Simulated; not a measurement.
Input and command of a calculation (plane waves; scalar-relativistic PAW potentials unless the input names others):

```yaml
crystal:
  lattice:
    - [3.0234565508, 0.0, 0.0]
    - [0.0, 4.5403316702, 0.0]
    - [0.0, 0.0, 24.0223721826]
  atoms:
    - { symbol: Ta, position: [0.5, 0.8901662856, 0.3110441092] }
    - { symbol: Ru, position: [0.0, 0.396213865, 0.3192812805] }
    - { symbol: Ta, position: [0.5, 0.3882020097, 0.4068781183] }
    - { symbol: Ru, position: [0.0, 0.8994184852, 0.4011353307] }
    - { symbol: Ta, position: [0.5, 0.7992078212, 0.4977878287] }
    - { symbol: Ru, position: [0.0, 0.2927594639, 0.5046017543] }
    - { symbol: Ta, position: [0.5, 0.2827589415, 0.5950392797] }
    - { symbol: Ru, position: [0.0, 0.7819216668, 0.5949531525] }
    - { symbol: Ta, position: [0.5, 0.7856451674, 0.6885940307] }
    - { symbol: Ru, position: [0.0, 0.2868278735, 0.6806851155] }
basis:
  ecutwfc: 420
kpoints:
  mp_grid: { grid: [11, 8, 1] }
hamiltonian:
  xc: pbesol
scf:
  occupations: { method: tetrahedron }
output:
  forces: true
  eigenvalues: true
efield:
  axis: 3
  dipole_correction: true
  ramp_width: 0.04
```

```bash
dft run input.yaml --threads 1 --pin off --max-ram 2560MiB --backend cpu --events-out ev --progress --plain --runs-dir out
```

Abridged log:
```
Warning: output.forces, output.stress, relax.cell or npt_langevin: where a Kohn–Sham band that disperses or a degenerate level is filled in part under the method tetrahedron, the forces or the stress that this run publishes need not agree with its energy (scf.occupations.method in the input reference, under Limitations); prefer a smearing scheme for the forces or the stress
band count auto-derived: 88 (N_el = 145.0; filled up to band 73; 87 by the electrons, moments and atoms)
Pseudopotentials: kind: paw
Pseudopotential: Ta, paw, valence charge 13, recommended cutoff 420 eV (normal)
Pseudopotential: Ru, paw, valence charge 16, recommended cutoff 420 eV (normal)
Functional definition: PBEsol
Crystal: 10 atoms, lattice volume = 329.767 Å³
Basis set: ecut = 420 eV, 6401 PW (Γ), exchange–correlation on 48×64×324 points (8 copies of the dense FFT grid, shifted against one another)
Bands: 88, of which v1, the nominal top of the filled ones, is band 73 counted from 1 (72 counted from 0)
Symmetry: 2 space group operations
Space group: Pm (ITA 6), of the structure as read, at distance tolerance 6.9e-5 Å
k-points: 30 of 88 (time reversal used)
Initial density: superposition of atomic densities (neutral atoms: chi_scale 0, normalization atom), corrected by the library's trained network
Initial wavefunctions: pseudopotential atomic-orbital guess
Functional: x = pbesol(κ = 0.804, μ = 0.12345679), c = pbesol(β = 0.046)
SCF iter   1: F=—  HF=-78114.117512 eV  |F-HF|=—  |Δ(HF+E_count)|=         —  Δρ=8.58e-3  dr2=4.90e-1  ethr=1.77e-3  p=0.001 e·Å  D=3.00e-4 V/Å  ΔV_dip=-0.01 eV  dr2_dipole=1.02e-2  V_vac-E_F(+/−)=4.73/4.73 eV  ⟨swp⟩=8.9  Hψ=11963  notcnv=0  defer=130
efield: sawtooth ramp at fractional position 0.9798 (placed from the atoms, in the widest stretch of the axis that holds none; the zero of the levels goes with the place), width 0.0400; the density the first Hamiltonian is built on has a dipole p = 0.001 e·Å; the dipole correction subtracts the counter field D = 3.00e-4 V/Å, which shifts the + side's vacuum level by -0.01 eV against the − side's; the planar-averaged density in the ramp window peaks in size at 4.4e-5 e/Å³
SCF iter   2: F=—  HF=-78114.092078 eV  |F-HF|=—  |Δ(HF+E_count)|=   2.54e-2  Δρ=5.59e-3  dr2=1.90e-1  ethr=3.38e-4  p=0.001 e·Å  D=3.06e-4 V/Å  ΔV_dip=-0.01 eV  dr2_dipole=3.51e-4  V_vac-E_F(+/−)=4.75/4.76 eV  ⟨swp⟩=2.3  Hψ=3875  notcnv=0  defer=197  κ⁻¹=1.0e0(r=1)
SCF iter   3: F=—  HF=-78114.298417 eV  |F-HF|=—  |Δ(HF+E_count)|=   2.06e-1  Δρ=1.11e-2  dr2=1.08e1  ethr=1.31e-4  p=0.022 e·Å  D=1.18e-2 V/Å  ΔV_dip=-0.28 eV  dr2_dipole=3.51e0  V_vac-E_F(+/−)=4.07/4.36 eV  ⟨swp⟩=5.2  Hψ=5222  notcnv=0  defer=199  κ⁻¹=6.1e-2(r=2)
SCF iter   4: F=—  HF=-78114.224835 eV  |F-HF|=—  |Δ(HF+E_count)|=   7.36e-2  Δρ=7.96e-3  dr2=8.27e0  ethr=1.31e-4  p=-0.050 e·Å  D=-2.73e-2 V/Å  ΔV_dip=0.66 eV  dr2_dipole=5.82e0  V_vac-E_F(+/−)=4.77/4.12 eV  ⟨swp⟩=3.8  Hψ=4956  notcnv=0  defer=203  κ⁻¹=1.5e-2(r=3)
SCF iter   5: F=—  HF=-78114.094541 eV  |F-HF|=—  |Δ(HF+E_count)|=   1.30e-1  Δρ=4.33e-3  dr2=6.49e-1  ethr=1.31e-4  p=-0.001 e·Å  D=-5.31e-4 V/Å  ΔV_dip=0.01 eV  dr2_dipole=7.21e-2  V_vac-E_F(+/−)=4.63/4.61 eV  ⟨swp⟩=3.8  Hψ=4788  notcnv=0  defer=207  κ⁻¹=1.0e-3(r=4)
SCF iter   6: F=—  HF=-78114.083783 eV  |F-HF|=—  |Δ(HF+E_count)|=   1.08e-2  Δρ=3.25e-3  dr2=1.57e-1  ethr=1.31e-4  p=0.004 e·Å  D=2.18e-3 V/Å  ΔV_dip=-0.05 eV  dr2_dipole=2.21e-4  V_vac-E_F(+/−)=4.60/4.66 eV  ⟨swp⟩=2.6  Hψ=3892  notcnv=0  defer=204  κ⁻¹=2.4e-4(r=5)
SCF iter   7: F=—  HF=-78114.077358 eV  |F-HF|=—  |Δ(HF+E_count)|=   6.42e-3  Δρ=2.10e-3  dr2=4.97e-2  ethr=1.08e-4  p=-0.005 e·Å  D=-2.50e-3 V/Å  ΔV_dip=0.06 eV  dr2_dipole=1.69e-3  V_vac-E_F(+/−)=4.69/4.63 eV  ⟨swp⟩=2.5  Hψ=3585  notcnv=0  defer=205  κ⁻¹=1.0e-4(r=6)
SCF iter   8: F=—  HF=-78114.075098 eV  |F-HF|=—  |Δ(HF+E_count)|=   2.26e-3  Δρ=1.40e-3  dr2=1.64e-2  ethr=3.43e-5  p=-0.001 e·Å  D=-3.00e-4 V/Å  ΔV_dip=0.01 eV  dr2_dipole=3.46e-5  V_vac-E_F(+/−)=4.64/4.64 eV  ⟨swp⟩=2.9  Hψ=3810  notcnv=0  defer=205  κ⁻¹=4.2e-5(r=7)
   ...
SCF iter  22: F=—  HF=-78114.074688 eV  |F-HF|=—  |Δ(HF+E_count)|=   3.27e-6  Δρ=8.93e-6  dr2=6.44e-7  ethr=4.46e-10  p=-0.001 e·Å  D=-7.55e-4 V/Å  ΔV_dip=0.02 eV  dr2_dipole=8.31e-10  V_vac-E_F(+/−)=4.63/4.61 eV  ⟨swp⟩=2.8  Hψ=3692  notcnv=0  defer=205  κ⁻¹=4.7e-6(r=8)
SCF iter  23: F=—  HF=-78114.074689 eV  |F-HF|=—  |Δ(HF+E_count)|=   1.41e-6  Δρ=8.90e-6  dr2=8.74e-7  ethr=4.44e-10  p=-0.001 e·Å  D=-7.45e-4 V/Å  ΔV_dip=0.02 eV  dr2_dipole=1.82e-7  V_vac-E_F(+/−)=4.63/4.61 eV  ⟨swp⟩=2.7  Hψ=3672  notcnv=0  defer=205  κ⁻¹=1.3e-5(r=8)
SCF iter  24: F=—  HF=-78114.074698 eV  |F-HF|=—  |Δ(HF+E_count)|=   8.97e-6  Δρ=1.13e-5  dr2=1.68e-5  ethr=4.44e-10  p=-0.001 e·Å  D=-7.81e-4 V/Å  ΔV_dip=0.02 eV  dr2_dipole=1.14e-5  V_vac-E_F(+/−)=4.63/4.61 eV  ⟨swp⟩=3.4  Hψ=3762  notcnv=0  defer=205  κ⁻¹=1.8e-4(r=8)
SCF iter  25: F=—  HF=-78114.074691 eV  |F-HF|=—  |Δ(HF+E_count)|=   7.70e-6  Δρ=7.80e-6  dr2=3.85e-6  ethr=4.44e-10  p=-0.001 e·Å  D=-7.40e-4 V/Å  ΔV_dip=0.02 eV  dr2_dipole=5.68e-7  V_vac-E_F(+/−)=4.63/4.61 eV  ⟨swp⟩=3.5  Hψ=3586  notcnv=0  defer=205  κ⁻¹=7.2e-4(r=8)
SCF iter  26: F=—  HF=-78114.074689 eV  |F-HF|=—  |Δ(HF+E_count)|=   1.41e-6  Δρ=3.64e-6  dr2=1.77e-7  ethr=4.44e-10  p=-0.001 e·Å  D=-7.47e-4 V/Å  ΔV_dip=0.02 eV  dr2_dipole=2.39e-9  V_vac-E_F(+/−)=4.63/4.61 eV  ⟨swp⟩=2.7  Hψ=3465  notcnv=0  defer=205  κ⁻¹=3.7e-4(r=8)
SCF iter  27: F=—  HF=-78114.074689 eV  |F-HF|=—  |Δ(HF+E_count)|=   3.22e-7  Δρ=3.46e-6  dr2=2.04e-7  ethr=6.90e-11  p=-0.001 e·Å  D=-7.52e-4 V/Å  ΔV_dip=0.02 eV  dr2_dipole=5.25e-10  V_vac-E_F(+/−)=4.63/4.61 eV  ⟨swp⟩=10.6  Hψ=10667  notcnv=0  κ⁻¹=1.5e-4(r=8)
SCF iter  28: F=—  HF=-78114.074690 eV  |F-HF|=—  |Δ(HF+E_count)|=   5.10e-7  Δρ=2.77e-6  dr2=1.12e-7  ethr=1.22e-10  p=-0.001 e·Å  D=-7.45e-4 V/Å  ΔV_dip=0.02 eV  dr2_dipole=2.52e-9  V_vac-E_F(+/−)=4.63/4.61 eV  ⟨swp⟩=3.1  Hψ=3707  notcnv=0  defer=201  κ⁻¹=9.8e-5(r=8)
SCF iter  29: F=-78114.074689 eV  HF=-78114.074689 eV  |F-HF|=5.56e-8  |Δ(HF+E_count)|=   8.89e-8  Δρ=2.81e-6  dr2=6.06e-8  ethr=6.90e-11  p=-0.001 e·Å  D=-7.48e-4 V/Å  ΔV_dip=0.02 eV  dr2_dipole=1.91e-11  V_vac-E_F(+/−)=4.63/4.61 eV  ⟨swp⟩=4.4  Hψ=8135  notcnv=0
SCF 1 converged in 29 iterations: F = -78114.074689 eV  dr2 = 6.06e-8
SCF converged after 29 iterations
Stability not checked: this state was not tested for a lower state beside it, because cold or Methfessel-Paxton smearing, or corrected tetrahedra, fill the levels in a way that the test cannot read (fill_not_monotonic; see scf.lower_state_search)
Free energy (F): -78114.074689 eV
Harris-Foulkes:  -78114.074689 eV  (|F-HF|=5.56e-8)
Internal energy: -78114.074724 eV  (E = F + TS)
E sigma→0 (E₀):  -78114.074689 eV
Entropy (-TS):   0.000035 eV (0.003 meV/atom)
Fermi energy:    7.771998 eV
Dipole field:    D = -0.000744 V/Å  (p = -0.001355 e·Å, saw-weighted, corrected)
Work function:   Φ+ = 4.6313 eV   Φ− = 4.6134 eV
Levels:          The Fermi level and band energies are counted from a zero that moves with the ramp; work functions are not
--- Forces (eV/Å), atoms counted from 1 ---
  atom   1  Ta     0.00000000     0.00331262     0.03056662
  atom   2  Ru     0.00000000     0.00036133     0.01927837
  atom   3  Ta     0.00000000    -0.00713182    -0.00317218
  atom   4  Ru     0.00000000    -0.00784608    -0.01320948
  atom   5  Ta     0.00000000    -0.00540613    -0.02584250
  atom   6  Ru     0.00000000     0.00402196     0.01005125
  atom   7  Ta     0.00000000     0.00438585     0.04583746
  atom   8  Ru     0.00000000     0.03682078    -0.00957414
  atom   9  Ta     0.00000000    -0.01205776     0.01790896
  atom  10  Ru     0.00000000    -0.01646137    -0.07186298
```

Apart from outputs, empty bands and the relaxation, which only the reference makes, the input differs from a reference run on usual settings in scf.occupations.width: 0.1 → not typed; scf.occupations.method: "gaussian" → "tetrahedron". The reference, at the same geometry, ended its own course with largest force 0.017 eV/Å, no gap on the mesh. This run converged in 29 SCF iterations with an energy at zero smearing 1.00 meV/atom above the reference's, largest force 0.074 eV/Å, no gap on the mesh.

Time: 5.1 min on 1 thread of Intel(R) Xeon(R) Processor @ 2.50GHz (Skylake/Cascade Lake), with other jobs on the host, peak memory 0.9 GiB.